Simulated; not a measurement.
**YCuPbSe3 (Cmcm): the equilibrium volume**

At what volume is YCuPbSe3 (Cmcm) free of pressure?

Computed with an electronic-structure code (DFT PBEsol, scalar-relativistic, plane waves, PAW, unless a step's input says otherwise).

1 further run of the same task is left out (it didn't finish).

## 1. The starting structure

It takes space group Cmcm (No. 63, orthorhombic). The conventional cell has a = 3.968 Å, b = 13.400 Å, c = 10.273 Å, α = 90.00°, β = 90.00°, γ = 90.00°. Cu (site symmetry m2m) is surrounded by 4 Se at 2.43 to 2.48 Å. Around Y (site symmetry 2/m) lie 6 Se at 2.77 to 2.80 Å. Pb (site symmetry m2m) has 8 Se at 3.09 to 3.56 Å and 2 Cu at 3.43 Å as nearest neighbours. Around Se (site symmetry m) lie 1 Cu at 2.43 Å and 2 Y at 2.80 Å and 2 Pb at 3.09 Å. Around Se (site symmetry m2m) lie 2 Cu at 2.48 Å and 2 Y at 2.77 Å and 2 Pb at 3.13 Å.

Structure file:

```xyz
12
Lattice="1.9841 -6.6998 0.0000 1.9841 6.6998 0.0000 0.0000 0.0000 10.2729" Properties=species:S:1:pos:R:3 pbc="T T T"
Cu    1.9841   -6.2675    2.5026
Cu    1.9841    6.2675    7.6391
Y     1.9841    0.0020    5.0712
Y     1.9841   -0.0020   10.2077
Pb    1.9841    3.2337    2.4991
Pb    1.9841   -3.2337    7.6356
Se    1.9841    4.8189    5.6836
Se    1.9841    4.8161    9.5932
Se    1.9841    1.0498    7.6401
Se    1.9841   -1.0498    2.5037
Se    1.9841   -4.8161    4.4567
Se    1.9841   -4.8189    0.5471
```

## 2. At the starting volume (PBEsol, 6×6×2 mesh)

The input, input.yaml:

```yaml
crystal:
  lattice:
    - [1.984085931, -6.6997840158, 0.0]
    - [1.984085931, 6.6997840158, 0.0]
    - [0.0, 0.0, 10.2728807121]
  atoms:
    - { symbol: Cu, position: [0.9677376062, 0.0322623938, 0.243616986] }
    - { symbol: Cu, position: [0.0322623938, 0.9677376062, 0.743616986] }
    - { symbol: "Y", position: [0.4998510574, 0.5001489426, 0.4936523588] }
    - { symbol: "Y", position: [0.5001489426, 0.4998510574, 0.9936523588] }
    - { symbol: Pb, position: [0.2586686259, 0.7413313741, 0.2432745714] }
    - { symbol: Pb, position: [0.7413313741, 0.2586686259, 0.7432745714] }
    - { symbol: Se, position: [0.1403682588, 0.8596317412, 0.5532613598] }
    - { symbol: Se, position: [0.1405799275, 0.8594200725, 0.9338354512] }
    - { symbol: Se, position: [0.4216533105, 0.5783466895, 0.7437162729] }
    - { symbol: Se, position: [0.5783466895, 0.4216533105, 0.2437162729] }
    - { symbol: Se, position: [0.8594200725, 0.1405799275, 0.4338354512] }
    - { symbol: Se, position: [0.8596317412, 0.1403682588, 0.0532613598] }
basis:
  ecutwfc: 420
kpoints:
  mp_grid: { grid: [6, 6, 2] }
hamiltonian:
  xc: pbesol
scf:
  occupations: { method: gaussian, width: 0.1 }
output:
  forces: true
  stress: true
  eigenvalues: true
```

Run with:

```bash
$ dft run input.yaml --threads 8 --pin off --max-ram 14336MiB --backend cpu --events-out ev --progress --plain --runs-dir out
```

Log (excerpt; [...] marks lines left out):

```text
Warning: RAYON_NUM_THREADS=8 ignored (pool sized by the plan → 8); use --threads N
[...]
Pseudopotentials: kind: paw
Pseudopotential: Cu, paw, valence charge 19, recommended cutoff 420 eV (normal), Cu.paw
Pseudopotential: Y, paw, valence charge 11, recommended cutoff 420 eV (normal), Y.paw
Pseudopotential: Pb, paw, valence charge 14, recommended cutoff 420 eV (normal), Pb.paw
Pseudopotential: Se, paw, valence charge 16, recommended cutoff 420 eV (normal), Se.paw
Functional definition: PBEsol
[...]
Crystal: 12 atoms, lattice volume = 273.114 Å³
Basis set: ecut = 420 eV, 5347 PW (Γ), exchange–correlation on 96×96×144 points (8 copies of the dense FFT grid, shifted against one another)
Bands: 111, of which v1, the nominal top of the filled ones, is band 92 counted from 1 (91 counted from 0)
Symmetry: 4 space group operations
Space group: Cmc21 (ITA 36), of the structure as read, at distance tolerance 6.5e-5 Å
k-points: 26 of 72
[...]
SCF iter   1: F=—  HF=-76834.962862 eV  |F-HF|=—  |Δ(HF+E_count)|=         —  Δρ=7.31e-3  dr2=1.04e-1  ethr=1.77e-3  ⟨swp⟩=6.0  Hψ=10314  notcnv=0  defer=8
[...]
SCF iter   7: F=-76834.943376 eV  HF=-76834.943376 eV  |F-HF|=1.16e-8  |Δ(HF+E_count)|=   3.65e-7  Δρ=5.73e-6  dr2=8.59e-8  ethr=5.43e-11  ⟨swp⟩=9.3  Hψ=12296  notcnv=0
[...]
SCF converged after 7 iterations
Free energy (F): -76834.943376 eV
[...]
E sigma→0 (E₀):  -76834.943376 eV
Fermi energy:    10.982196 eV
[...]
--- Forces (eV/Å), atoms counted from 1 ---
  atom   1  Cu    -0.00000000     0.01509145    -0.00015741
  atom   2  Cu     0.00000000    -0.01509145    -0.00015741
  atom   3  Y     -0.00000000    -0.00095857    -0.00052887
  atom   4  Y     -0.00000000     0.00095857    -0.00052887
  atom   5  Pb     0.00000000    -0.03146800     0.00120576
  atom   6  Pb    -0.00000000     0.03146800     0.00120576
  atom   7  Se     0.00000000    -0.30863524     0.22714057
  atom   8  Se    -0.00000000    -0.30802788    -0.22785908
[...]
--- Stress (GPa, compression-positive) ---
        1.714331       0.000000       0.000000
        0.000000       1.368290       0.000000
        0.000000       0.000000       1.754453
  P = ⅓ Tr σ = 1.6124 GPa (16.124 kbar)
--- Band table (eV; the first three rows and the last of 26) ---
[...]
```

Wall time 8.6 s (8 threads of Arm Neoverse V2, shared host); peak memory 1.8 GiB.

This gives: volume 22.759 Å³/atom, pressure 1.61 GPa, gap on the mesh 1.04 eV.

## 3. Full relaxation

Edit input.yaml of step 2 so:

```diff
@@ -21,3 +21,3 @@
 kpoints:
-  mp_grid: { grid: [6, 6, 2] }
+  mp_grid: { grid: [6, 6, 4] }
 hamiltonian:
@@ -25,3 +25,3 @@
 scf:
-  occupations: { method: gaussian, width: 0.1 }
+  occupations: { method: gaussian, width: 0.02 }
 output:
@@ -30 +30,6 @@
   eigenvalues: true
+relax:
+  adjacent_minimum: "off"
+  f_tol: 0.01
+  max_steps: 50
+  cell: { stress_tol: 0.1 }
```

Run with:

```bash
$ dft run input.yaml --threads 8 --pin off --max-ram 14336MiB --backend cpu --events-out ev --progress --plain --runs-dir out
```

Log:

```text
Warning: RAYON_NUM_THREADS=8 ignored (pool sized by the plan → 8); use --threads N
Engine: dft, aarch64-unknown-linux-gnu
[... 6 set-up lines as earlier in the session ...]
  exchange = pbesol_x
  correlation = pbesol_c
Crystal: 12 atoms, lattice volume = 273.114 Å³
Basis set: ecut = 420 eV, 5347 PW (Γ), exchange–correlation on 96×96×144 points (8 copies of the dense FFT grid, shifted against one another)
Bands: 111, of which v1, the nominal top of the filled ones, is band 92 counted from 1 (91 counted from 0)
[... 2 set-up lines as earlier in the session ...]
k-points: 39 of 144 (time reversal used)
Non-local potential: Cu, projectors of the file, l = 0: 3, l = 1: 2, l = 2: 3, l = 3: 1
Non-local potential: Y, projectors of the file, l = 0: 3, l = 1: 2, l = 2: 2, l = 3: 1
Non-local potential: Pb, projectors of the file, l = 0: 2, l = 1: 2, l = 2: 2, l = 3: 2
Non-local potential: Se, projectors of the file, l = 0: 2, l = 1: 2, l = 2: 3, l = 3: 1
PAW form: soft (Blöchl's): semilocal exchange-correlation on the pseudo side does not see the compensation charge
PAW frozen core: Cu, regenerated for the run's functional, and the local potential with it (the file was generated under x = pbe(κ = 0.804, μ = 0.2195149727645171), c = pbe(β = 0.06672455060314922))
PAW frozen core: Y, regenerated for the run's functional, and the local potential with it (the file was generated under x = pbe(κ = 0.804, μ = 0.2195149727645171), c = pbe(β = 0.06672455060314922))
PAW frozen core: Pb, regenerated for the run's functional, and the local potential with it (the file was generated under x = pbe(κ = 0.804, μ = 0.2195149727645171), c = pbe(β = 0.06672455060314922))
PAW frozen core: Se, regenerated for the run's functional, and the local potential with it (the file was generated under x = pbe(κ = 0.804, μ = 0.2195149727645171), c = pbe(β = 0.06672455060314922))
PAW one-centre angular grid: Cu, 590 points (default); XC on 64 Gauss nodes
PAW one-centre angular grid: Y, 590 points (default); XC on 64 Gauss nodes
PAW one-centre angular grid: Pb, 590 points (default); XC on 64 Gauss nodes
PAW one-centre angular grid: Se, 590 points (default); XC on 64 Gauss nodes
Initial density: superposition of atomic densities (neutral atoms: chi_scale 0, normalization atom), corrected by the library's trained network
Initial wavefunctions: pseudopotential atomic-orbital guess
Functional: x = pbesol(κ = 0.804, μ = 0.12345679012345678), c = pbesol(β = 0.046)
SCF iter   1: F=—  HF=-76834.975589 eV  |F-HF|=—  |Δ(HF+E_count)|=         —  Δρ=7.33e-3  dr2=1.06e-1  ethr=1.77e-3  ⟨swp⟩=6.1  Hψ=15435  notcnv=0  defer=35
preconditioner: auto → Resta (q_TF=auto, 2.554 Å⁻¹)  ε∞=4.2  [insulator: Δε(μ)=0.950 eV  Ē_g=12.746 eV  σ=0.020 eV  W_gap=1.00  n_scr=80 (ndim 8)  ℏωp=22.9 eV  f_vac=0.010  D(μ)=0.00/eV (n_scr^D=0)  ε∞_Penn≈4.2]
SCF iter   2: F=—  HF=-76834.958249 eV  |F-HF|=—  |Δ(HF+E_count)|=   1.73e-2  Δρ=1.58e-3  dr2=9.57e-3  ethr=5.75e-5  ⟨swp⟩=2.0  Hψ=8761  notcnv=0  defer=482
SCF iter   3: F=—  HF=-76834.956202 eV  |F-HF|=—  |Δ(HF+E_count)|=   2.05e-3  Δρ=1.23e-3  dr2=4.78e-3  ethr=5.20e-6  ⟨swp⟩=2.0  Hψ=5128  notcnv=0  defer=482
SCF iter   4: F=—  HF=-76834.955411 eV  |F-HF|=—  |Δ(HF+E_count)|=   7.91e-4  Δρ=2.09e-4  dr2=1.48e-4  ethr=2.60e-6  ⟨swp⟩=2.0  Hψ=5050  notcnv=0  defer=482
SCF iter   5: F=—  HF=-76834.955401 eV  |F-HF|=—  |Δ(HF+E_count)|=   1.00e-5  Δρ=8.02e-5  dr2=1.72e-5  ethr=8.06e-8  ⟨swp⟩=2.0  Hψ=7123  notcnv=0  defer=482
SCF iter   6: F=—  HF=-76834.955571 eV  |F-HF|=—  |Δ(HF+E_count)|=   1.70e-4  Δρ=1.19e-5  dr2=4.16e-7  ethr=9.35e-9  ⟨swp⟩=2.0  Hψ=7123  notcnv=0  defer=482
SCF iter   7: F=-76834.955572 eV  HF=-76834.955572 eV  |F-HF|=1.20e-8  |Δ(HF+E_count)|=   3.47e-7  Δρ=6.07e-6  dr2=9.02e-8  ethr=5.43e-11  ⟨swp⟩=10.2  Hψ=21083  notcnv=0
SCF 1 converged in 7 iterations: F = -76834.955572 eV  dr2 = 9.02e-8
relax step   1: F+E_penalty+E_count = -76834.95557171 eV  Δ(F+E_penalty+E_count) = +0.000e0 eV  max|allowed force component| = 3.098e-1 eV/Å  Δτ_max = 0.0000 Å  P = +1.591 GPa  Ω = 273.114 Å³  (7 SCF iters, dr2 threshold 1.00e-7 eV, accepted)
[... 15 lines left out ...]
relax step   2: F+E_penalty+E_count = -76834.77019212 eV  Δ(F+E_penalty+E_count) = +1.854e-1 eV  max|allowed force component| = 6.468e-1 eV/Å  Δτ_max = 0.1785 Å  P = -2.166 GPa  Ω = 286.752 Å³  energy of the carried Pulay correction = -1.978e-3 eV  (8 SCF iters, dr2 threshold 1.20e-6 eV, rejected (line search))
[... 16 lines left out ...]
relax step   3: F+E_penalty+E_count = -76835.02191169 eV  Δ(F+E_penalty+E_count) = -6.634e-2 eV  max|allowed force component| = 4.888e-2 eV/Å  Δτ_max = 0.0610 Å  P = -0.231 GPa  Ω = 279.659 Å³  energy of the carried Pulay correction = -9.614e-4 eV  (10 SCF iters, accepted)
[... 12 lines left out ...]
relax step   4: F+E_penalty+E_count = -76835.02488095 eV  Δ(F+E_penalty+E_count) = -2.969e-3 eV  max|allowed force component| = 2.562e-2 eV/Å  Δτ_max = 0.0057 Å  P = +0.063 GPa  Ω = 278.567 Å³  energy of the carried Pulay correction = -8.025e-4 eV  (6 SCF iters, dr2 threshold 8.98e-7 eV, accepted)
[... 11 lines left out ...]
relax step   5: F+E_penalty+E_count = -76835.02537451 eV  Δ(F+E_penalty+E_count) = -4.936e-4 eV  max|allowed force component| = 8.568e-3 eV/Å  Δτ_max = 0.0069 Å  P = +0.014 GPa  Ω = 279.023 Å³  energy of the carried Pulay correction = -8.689e-4 eV  (6 SCF iters, dr2 threshold 4.10e-8 eV, accepted)
[... 10 lines left out ...]
relax step   6: F+E_penalty+E_count = -76835.02621729 eV  Δ(F+E_penalty+E_count) = -8.428e-4 eV  max|allowed force component| = 8.529e-3 eV/Å  Δτ_max = 0.0000 Å  P = +0.012 GPa  Ω = 279.023 Å³  stress off target by 5.06e-2 GPa  SCF on the basis re-selected at this cell (its energy is not comparable with the rows above)  (6 SCF iters)
basis re-selected at this cell: Δ(F+E_penalty+E_count) = -8.428e-4 eV, ΔP = -0.002 GPa vs the last step (what re-selecting the basis moved, of the pressure what is left beyond the Pulay correction that the steps carried, after the strain that the cell walked since its last selection, with what the two solves' SCF thresholds leave and, on support functions, any second-order correction that the steps lacked; it is no measure of the basis error at this ecutwfc). This SCF's stress stands 5.06e-2 GPa from its target on what of the cell is left free (relax.cell.stress_tol is 1.00e-1 GPa) and its largest allowed force component is 8.53e-3 eV/Å (relax.f_tol is 1.00e-2 eV/Å): within both
SCF converged after 6 iterations
Free energy (F): -76835.026217 eV
Harris-Foulkes:  -76835.026217 eV  (|F-HF|=1.46e-11)
Internal energy: -76835.026217 eV  (E = F + TS)
E sigma→0 (E₀):  -76835.026217 eV
Fermi energy:    10.708376 eV
--- Per-component energies (eV) ---
  E_band       = -3333.548050
  E_kinetic    = 2504.204290
  E_local      = -29388.856265  (includes V_loc(G=0)·N_el)
  E_nonlocal   = -1954.754911
  E_hartree    = 13688.028421
  E_xc         = -1585.267006
  E_vxc        = -1488.453897  (∫ρ·V_xc dr)
  E_paw        = -40523.089408  (= ΣΔE_a)
  E_vpaw       = -381.742716  (= ΣTr[D̂ρ^β])
  E_aug_tail   = -0.002924  (compensation charges beyond the density's cutoff)
  E_ewald      = -19582.173299
  E_core_change = 6.884886  (= ΣΔE_core)
  E_smearing   = -0.000000  (= −TS)
  E_closure    = 0.000000  (closes the sum)
  Σ components = -76835.026217   (vs F -76835.026217, Δ=0.00e0)
--- Forces (eV/Å), atoms counted from 1 ---
  atom   1  Cu     0.00000000    -0.00475175     0.00017381
  atom   2  Cu     0.00000000     0.00475175     0.00017381
  atom   3  Y     -0.00000000    -0.00048024    -0.00006156
  atom   4  Y     -0.00000000     0.00048024    -0.00006156
  atom   5  Pb     0.00000000    -0.00127534     0.00090982
  atom   6  Pb     0.00000000     0.00127534     0.00090982
  atom   7  Se     0.00000000    -0.00440012    -0.00073298
  atom   8  Se     0.00000000    -0.00430209    -0.00006677
  atom   9  Se     0.00000000     0.00852853    -0.00022231
  atom  10  Se     0.00000000    -0.00852853    -0.00022231
  atom  11  Se    -0.00000000     0.00430209    -0.00006677
  atom  12  Se     0.00000000     0.00440012    -0.00073298
  max |Σ_I F_I| component: 2.25e-8 eV/Å
--- Stress (GPa, compression-positive) ---
        0.001165       0.000000      -0.000000
        0.000000      -0.015062      -0.000000
       -0.000000      -0.000000       0.050612
  P = ⅓ Tr σ = 0.0122 GPa (0.122 kbar)
--- Band table (eV; the first three rows and the last of 39) ---
  k-point 0: bands = ["-101.3973", "-101.3973", "-58.9684", "-58.9684", "-58.9343", "-58.9343", "-58.9194", "-58.9194", "-37.0479", "-37.0479", "-37.0443", "-37.0443", "-36.9968", "-36.9968", "-36.9953", "-36.9952", "-36.9849", "-36.9848", "-36.9441", "-36.9441", "-36.9437", "-36.9436", "-36.9348", "-36.9347", "-36.9343", "-36.9342", "-36.9299", "-36.9298", "-36.9294", "-36.9294", "-36.9151", "-36.9151", "-36.9145", "-36.9145", "-36.9093", "-36.9093", "-36.9087", "-36.9087", "-32.1141", "-32.1140", "-12.2544", "-12.2414", "-12.2065", "-12.1836", "-12.1210", "-12.1205", "-6.8230", "-6.8218", "-6.8107", "-6.8056", "-6.8043", "-6.7992", "-6.7832", "-6.7830", "-6.7731", "-6.7716", "-3.4236", "-2.7430", "-2.6203", "-2.4051", "-2.2588", "-1.9374", "1.8957", "2.0489", "4.9673", "5.8753", "5.9128", "6.0700", "6.5066", "6.5852", "6.7321", "6.9217", "7.1526", "7.3483", "7.4351", "7.4789", "7.5356", "7.5855", "7.7659", "7.8416", "8.3661", "8.4396", "8.4461", "8.5313", "9.1489", "9.4433", "9.4983", "9.5110", "9.5137", "9.8982", "10.0341", "10.0951", "11.6743", "11.9186", "12.0253", "12.3585", "12.6647", "12.8051", "13.0171", "13.1381", "13.2661", "13.5629", "13.5908", "13.9718", "14.4470", "14.7270", "14.8701", "14.8853", "15.3037", "15.4573", "15.9870"]
[... 3 lines left out ...]
--- Relaxed structure (5 steps of the walk, 4 accepted, 1 SCFs on fresh bases) ---
  F+E_penalty+E_count = -76835.02621729 eV   max|allowed force component| = 8.529e-3 eV/Å   (the final SCF, on the basis selected at the relaxed cell)
  cell:  # Å, volume = 279.0231 Å³
    - [1.9981518653023815, -6.694785641879016, 7.365609959359367e-18]
    - [1.9981518653023815, 6.694785641879016, 7.365609959359367e-18]
    - [3.8136469445261385e-17, -6.289442935389741e-34, 10.429054234745472]
  atoms:
    - { symbol: Cu, position: [0.9684276559392888, 0.031572344060711355, 0.24358635555284583] }
    - { symbol: Cu, position: [0.03157234406071135, 0.9684276559392888, 0.7435863555528459] }
    - { symbol: Y, position: [0.4999274845661978, 0.5000725154338024, 0.4935997899933707] }
    - { symbol: Y, position: [0.5000725154338024, 0.4999274845661978, 0.9935997899933707] }
    - { symbol: Pb, position: [0.25846381077765934, 0.7415361892223409, 0.24341900081891735] }
    - { symbol: Pb, position: [0.7415361892223409, 0.25846381077765934, 0.7434190008189173] }
    - { symbol: Se, position: [0.14214281409737428, 0.8578571859026259, 0.5585227171646718] }
    - { symbol: Se, position: [0.14224107649731793, 0.8577589235026823, 0.9285944245816052] }
    - { symbol: Se, position: [0.4211273343904651, 0.5788726656095351, 0.7436347119885895] }
    - { symbol: Se, position: [0.5788726656095351, 0.4211273343904651, 0.24363471198858946] }
    - { symbol: Se, position: [0.8577589235026823, 0.14224107649731793, 0.4285944245816053] }
    - { symbol: Se, position: [0.8578571859026259, 0.14214281409737428, 0.05852271716467166] }
```

Run time: 1.8 min. Hardware: 8 threads of Arm Neoverse V2, shared host; peak memory 2.2 GiB.

The steps of the relaxation:

| step | energy from step 1 (meV/atom) | largest force component (eV/Å) | pressure (GPa) | volume (Å³/atom) |
| --- | --- | --- | --- | --- |
| 1 | 0.0 | 0.310 | 1.59 | 22.759 |
| 2 | 15.4 | 0.647 | -2.17 | 23.896 |
| 3 | -5.5 | 0.049 | -0.23 | 23.305 |
| 4 | -5.8 | 0.026 | 0.06 | 23.214 |
| 5 | -5.8 | 0.009 | 0.01 | 23.252 |
| 6 | -5.9 | 0.009 | 0.01 | 23.252 |

Step 1 is the start. Step 2 was tried and not accepted. Step 6 repeats the geometry before it on a plane-wave basis chosen anew for the final cell, which shifts the energy by -0.1 meV/atom.

In short: volume 23.252 Å³/atom, pressure 0.01 GPa, gap on the mesh 1.12 eV.

## 4. The cell, before and after

How the cell compares, before and after:

| cell as typed | before | after | change |
| --- | --- | --- | --- |
| a (Å) | 6.987 | 6.987 | 0 % |
| b (Å) | 6.987 | 6.987 | 0 % |
| c (Å) | 10.273 | 10.429 | +1.5 % |
| γ (°) | 147.01 | 146.76 | -0.24° |
| volume (Å³/atom) | 22.759 | 23.252 | +2.2 % |
| shortest distance (Å) | 2.434 | 2.432 | 0 % |
| space group | Cmcm | Cmcm | same |

## 5. What came out

| quantity | value |
| --- | --- |
| volume | 23.252 Å³/atom |
| pressure | 0.01 GPa |
| conventional cell | a = 3.996 Å, b = 13.390 Å, c = 10.429 Å, α = 90.00°, β = 90.00°, γ = 90.00° |
| gap on the mesh | 1.12 eV |

What this shows: From the first run shown, the volume went from 22.76 to 23.25 Å³/atom (+2.2 %) in 2 runs, where the pressure is zero within 0.01 GPa. Spin–orbit coupling is left out, though the cell holds Pb; in elements this heavy it can shift levels and gaps by tenths of an eV.

The gaps are Kohn-Sham values of a semilocal functional, not quasiparticle or optical gaps. Such gaps usually fall short of the measured ones; spin-orbit coupling, left out here, narrows gaps with Pb, so the two errors partly cancel.
